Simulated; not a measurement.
Molecular dynamics on a 2×2×1 supercell (28 atoms) of Ta2O5 (Cmmm), relaxed with r2SCAN. Forces come from r2SCAN: constant energy and volume (NVE), velocities drawn at 2200 K, steps of 1 fs. Classical nuclei, no spin polarisation; a few dozen steps show the first response, not equilibrium.

```yaml
crystal:
  lattice:
    - [7.6756795702, 0.0, -0.0597954469]
    - [0.0, 7.7157062423, 0.0]
    - [-1.8681013016, 0.0, 6.5316575982]
  atoms:
    - { symbol: Ta, position: [0.3228584259, 0.0, 0.791434272] }
    - { symbol: Ta, position: [0.1771415741, 0.0, 0.208565728] }
    - { symbol: O, position: [0.3247460915, 0.25, 0.7989546499] }
    - { symbol: O, position: [0.1752539085, 0.25, 0.2010453501] }
    - { symbol: O, position: [0.0925535083, 0.0, 0.8702077364] }
    - { symbol: O, position: [0.4074464917, 0.0, 0.1297922636] }
    - { symbol: O, position: [0.25, 0.0, 0.5] }
    - { symbol: Ta, position: [0.3228584259, 0.5, 0.791434272] }
    - { symbol: Ta, position: [0.1771415741, 0.5, 0.208565728] }
    - { symbol: O, position: [0.3247460915, 0.75, 0.7989546499] }
    - { symbol: O, position: [0.1752539085, 0.75, 0.2010453501] }
    - { symbol: O, position: [0.0925535083, 0.5, 0.8702077364] }
    - { symbol: O, position: [0.4074464917, 0.5, 0.1297922636] }
    - { symbol: O, position: [0.25, 0.5, 0.5] }
    - { symbol: Ta, position: [0.8228584259, 0.0, 0.791434272] }
    - { symbol: Ta, position: [0.6771415741, 0.0, 0.208565728] }
    - { symbol: O, position: [0.8247460915, 0.25, 0.7989546499] }
    - { symbol: O, position: [0.6752539085, 0.25, 0.2010453501] }
    - { symbol: O, position: [0.5925535083, 0.0, 0.8702077364] }
    - { symbol: O, position: [0.9074464917, 0.0, 0.1297922636] }
    - { symbol: O, position: [0.75, 0.0, 0.5] }
    - { symbol: Ta, position: [0.8228584259, 0.5, 0.791434272] }
    - { symbol: Ta, position: [0.6771415741, 0.5, 0.208565728] }
    - { symbol: O, position: [0.8247460915, 0.75, 0.7989546499] }
    - { symbol: O, position: [0.6752539085, 0.75, 0.2010453501] }
    - { symbol: O, position: [0.5925535083, 0.5, 0.8702077364] }
    - { symbol: O, position: [0.9074464917, 0.5, 0.1297922636] }
    - { symbol: O, position: [0.75, 0.5, 0.5] }
kpoints:
  mp_grid: { grid: [2, 2, 2] }
hamiltonian:
  xc: r2scan
scf:
  occupations: { method: fermi_dirac, width: 0.19 }
md:
  ensemble: nve
  temperature: 2200
  timestep: 1.0
  n_steps: 30
  initial_velocities: maxwell_boltzmann
  seed: 8575
```

Run as `dft run input.yaml --threads 4 --pin off --max-ram 4608MiB --backend cpu --events-out ev --progress --plain --runs-dir out`. It ended after 7.6 min on 4 threads of Arm Neoverse N1, on a shared host; peak host memory 2.5 GiB.

```
step  t (fs)  T (K)  free energy F from step 0 (meV/atom)  kinetic energy (meV/atom)  largest force (eV/Å)
   0       0   2200                                   0.0                      274.2                  0.04
   1       1   2185                                   1.9                      272.3                  0.82
   2       2   2140                                   7.5                      266.7                  1.66
   3       3   2067                                  16.6                      257.6                  2.54
   4       4   1970                                  28.7                      245.6                  3.45
   5       5   1857                                  43.0                      231.4                  4.36
   6       6   1733                                  58.5                      216.0                  5.22
   7       7   1607                                  74.2                      200.3                  5.99
   8       8   1488                                  89.1                      185.5                  6.61
   9       9   1383                                 102.2                      172.4                  7.02
  10      10   1298                                 112.8                      161.8                  7.19
  11      11   1236                                 120.6                      154.0                  7.11
  12      12   1195                                 125.6                      149.0                  6.77
  13      13   1174                                 128.2                      146.3                  6.22
  14      14   1167                                 129.0                      145.5                  5.63
  15      15   1169                                 128.7                      145.8                  5.23
  16      16   1174                                 128.1                      146.4                  4.84
```

The temperature starts at 2200 K, is lowest at step 14 (1167 K, 14 fs) and ends at 1174 K. The atoms start on their lattice sites with kinetic energy alone, so much of it first passes into potential energy. The conserved energy stays within 0.40 meV an atom. By the last step the atoms have moved 0.18 Å in the root mean square, the drift of the whole cell taken out, 0.34 Å at most. The job's limit cut the run after 16 of 30 steps.

Positions (Å) and forces (eV/Å) at step 16:
```
Ta   1.013   0.072   5.146     0.688  -3.567  -1.724
Ta   0.991   0.040   1.241    -0.956  -0.118   2.536
O    1.257   1.828   5.343    -0.902   2.565  -0.181
O    1.185   2.038   1.323    -1.301  -2.704  -0.320
O   -0.945  -0.009   5.590     2.113   0.069   0.601
O    2.861  -0.146   0.875     0.502   1.126  -0.877
O    0.895   0.258   3.129     0.241  -1.259   2.206
Ta   0.938   3.850   5.199     1.337   2.580   3.875
Ta   0.955   3.874   1.449    -0.064   0.917  -1.080
O    1.204   5.780   5.498    -0.814  -0.240  -1.623
O    1.060   5.731   1.436    -0.097   1.769  -0.170
O   -0.959   4.136   5.673     0.797  -1.727   0.048
O    2.814   3.667   0.781     1.419   1.135   0.580
O    0.956   3.994   3.419    -0.484  -0.864  -3.631
Ta   4.868  -0.049   5.077    -2.190   0.778  -0.587
Ta   4.784  -0.052   1.288     0.887   1.072  -0.610
O    4.902   1.863   5.289     0.351   0.818  -0.713
O    5.004   1.898   1.127    -1.064  -0.522   1.219
O    2.954  -0.038   5.786     0.109  -0.224  -1.746
O    6.777  -0.109   0.851    -0.273  -0.159  -0.526
O    4.748  -0.109   3.147     0.114   0.925   2.491
Ta   4.818   3.858   5.075    -0.820  -0.975   0.740
Ta   4.838   3.853   1.359    -2.732  -1.108  -1.287
O    4.863   5.785   5.162    -0.177  -0.065   0.064
O    4.650   5.730   1.443     0.727  -0.148  -0.864
O    2.987   3.831   5.523    -1.654   0.081   0.684
O    6.594   3.843   0.720     3.520   0.615   1.092
O    4.561   3.860   3.223     0.725  -0.771  -0.198
```
